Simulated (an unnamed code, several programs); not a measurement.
A 12-atom cell of CsCu2I3 started from a crystallographic database, relaxed with r2SCAN in the unnamed code (plane waves, PAW): it is orthorhombic, Cmcm (No. 63); conventional cell a = 10.112 Å, b = 13.438 Å, c = 6.320 Å, 35.78 Å³ an atom. Cs has 10 I at 3.95–4.34 Å; Cu has 1 Cu at 2.60 Å and 4 I at 2.64–2.65 Å; I has 4 Cu at 2.65 Å and 2 Cs at 4.24 Å; I has 2 Cu at 2.64 Å and 4 Cs at 3.95–4.34 Å. The cell was then scaled with its shape and fractional coordinates held, which makes it stiffer than a relaxed compression. The values are computed, spin-unpolarised, and not measurements.

```
V (Å³/atom)  E (meV/atom)
     33.637         12.39
     34.711          2.88
     35.784          0.00
     37.931          9.86
```

(1) Pass a cubic E = c₀ + c₁u + c₂u² + c₃u³, with u = V − 35.516 Å³, through these points.

(2) Where is the minimum, and what bulk modulus follows?

(3) Predict the energy and the pressure at the withheld volume, 36.858 Å³.

## Answers

(1) c₀ = 0.16, c₁ = -1.254, c₂ = 2.528, c₃ = -0.1431 (meV and Å³).

(2) dE/du = 0 at u = +0.253, so V₀ = 35.77 Å³. B = V₀ d²E/dV² = 35.77 × (2c₂ + 6c₃u) = 35.77 × 4.839 = 173 meV/Å³, and 1 meV/Å³ is 0.16022 GPa: 28 GPa. A third-order Birch-Murnaghan fit to all five points gives 35.78 Å³ and 27 GPa.

(3) With u = +1.342: E ≈ 2.68 meV and P = −dE/dV ≈ -0.76 GPa. The run gives 2.64 meV and, from its stress, -0.76 GPa.

Run times: 5 of the runs behind this (r2SCAN single point; inputs of 12 atoms) took 68 to 72 s of wall time each (median 70 s), on 2 threads of Arm Neoverse V1. Launch command: `dft run input.yaml --threads 2 --pin off --max-ram 3686MiB --backend cpu --events-out ev --progress --plain --runs-dir out`. The hosts were shared, so the times are rough. The unnamed code was a development build.
